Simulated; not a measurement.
**HgPt: a single-point run**

Aim: a sound single-point run of HgPt. The structure is shown as the input types it.

Program: an electronic-structure code. Level of theory: DFT, PBE, all-electron PAW with datasets made for the crystal, scalar-relativistic. These are calculated values, not measurements.

## (1) Starting point

The structure is tetragonal, space group P4/mmm (No. 123). The conventional cell has a = 2.921 Å, b = 2.921 Å, c = 3.760 Å, α = 90.00°, β = 90.00°, γ = 90.00°. Around Hg (site symmetry 4/mmm) lie 8 Pt at 2.79 Å and 4 Hg at 2.92 Å. Pt (site symmetry 4/mmm) is surrounded by 8 Hg at 2.79 Å and 4 Pt at 2.92 Å.

As a file:

```xyz
2
Lattice="2.9206 0.0000 0.0000 0.0000 2.9206 0.0000 0.0000 0.0000 3.7602" Properties=species:S:1:pos:R:3 pbc="T T T"
Hg    0.0000    0.0000    0.0000
Pt    1.4603    1.4603    1.8801
```

## (2) Running it

The input, input.yaml:

```yaml
crystal:
  lattice:
    - [2.9206343379, 0.0, 0.0]
    - [0.0, 2.9206343379, 0.0]
    - [0.0, 0.0, 3.7601569648]
  atoms:
    - { symbol: Hg, position: [0.0, 0.0, 0.0] }
    - { symbol: Pt, position: [0.5, 0.5, 0.5] }
kpoints:
  mp_grid: { grid: [12, 12, 10] }
scf:
  occupations: { method: fermi_dirac, width: 0.03 }
  convergence: { dr2_threshold: 1.0e-14 }
  max_iter: 100
hamiltonian:
  xc: pbe
  pseudopotentials: { kind: all_electron, datasets: crystal }
output:
  forces: true
  stress: true
  eigenvalues: true
  efg: { contact_densities: true }
```

Command:

```bash
> dft run input.yaml --threads 1 --pin off --max-ram 2048MiB --backend cpu --events-out ev --progress --plain --runs-dir out
```

Q: Will this input give a usable result? If not, why, and what should change?

This run ends as converged, with warnings (crystal datasets made, gradients without spin orbit). It gives a pressure of 24 GPa, which is large; a structure far from rest gives such values too, whatever the setting.

In the input, scf.convergence.dr2_threshold is 1.0e-14. The risk: threshold needlessly tight. Once met, so tight a threshold does no harm; it costs cycles.

Run again and compare: delete scf.convergence.dr2_threshold (the default then holds).

Of two timed runs behind this (inputs of 2 atoms), the shorter took 22 s of wall time and the longer 31 s, on one thread (processor not recorded). The program was a development build.
